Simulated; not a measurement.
## Perturbing WO3

Base: a COD entry whose atoms were relaxed with PBE, the cell held.

```
W O
1.0
     5.55800    0.00000    0.00000
     0.00000    5.55800    0.00000
     0.00000    0.00000    3.74500
W O
2 6
Direct
  0.50000 0.00000 0.99348
  0.00000 0.50000 0.00652
  0.50000 0.00000 0.49889
  0.00000 0.50000 0.50111
  0.25000 0.75000 0.00000
  0.75000 0.75000 0.00000
  0.75000 0.25000 0.00000
  0.25000 0.25000 0.00000
```

Atoms are numbered from 1 in the order listed; like atoms form one site, named after its first atom.

Level of theory: DFT, PBE, plane waves and PAW, scalar-relativistic, 420 eV cutoff, Γ-centred 6×6×8 k-points, Fermi–Dirac smearing 0.02 eV.

Task: Variant: z compressed by 3 %, ions relaxed. What happens to the gradients (10²¹ V/m²)?

Result: 

| site | atoms | V_zz base | η base | V_zz variant | η variant |
| --- | --- | --- | --- | --- | --- |
| W | 1, 2 | -27.8 | 0.00 | -48.8 | 0.00 |
| O3 | 3, 4 | 1.88 | 0.00 | 0.16 | 0.00 |
| O5 | 5, 6, 7, 8 | 4.71 | 0.24 | 4.81 | 0.36 |

The largest change of V_zz is on W, from -27.8 to -48.8. In per cent, |V_zz| changes by +76 on W, -91 to +2 on O (all sites that start above 0.5).

Without spin–orbit coupling the gradients at and beside W can be off by some per cent, at some sites by more. The database positions were far from equilibrium, so the relaxed structure may not be the compound's real one.
For the base: At this cell the PBE pressure is -6 GPa (principal stresses up to 15 GPa in size), so it isn't the equilibrium cell of PBE. The entry's cell may itself be off. With a gap of 0.5 eV on this mesh, the gradients can still move by some per cent as the k-mesh gets denser.
For the variant: With a gap of 0.4 eV on this mesh, small gradients can still move by 0.1 × 10²¹ V/m² or more as the k-mesh gets denser.

Time and hardware: of two timed runs behind this (inputs of 8 atoms), the shorter took 21 s of wall time and the longer 27 s, on one thread of Intel Xeon 6975P-C (Granite Rapids). Launch command: `dft run input.yaml --threads 1 --pin off --max-ram 3072MiB --backend cpu --events-out ev --progress --plain --runs-dir out`. The hosts were shared with other jobs. The program was a development build.
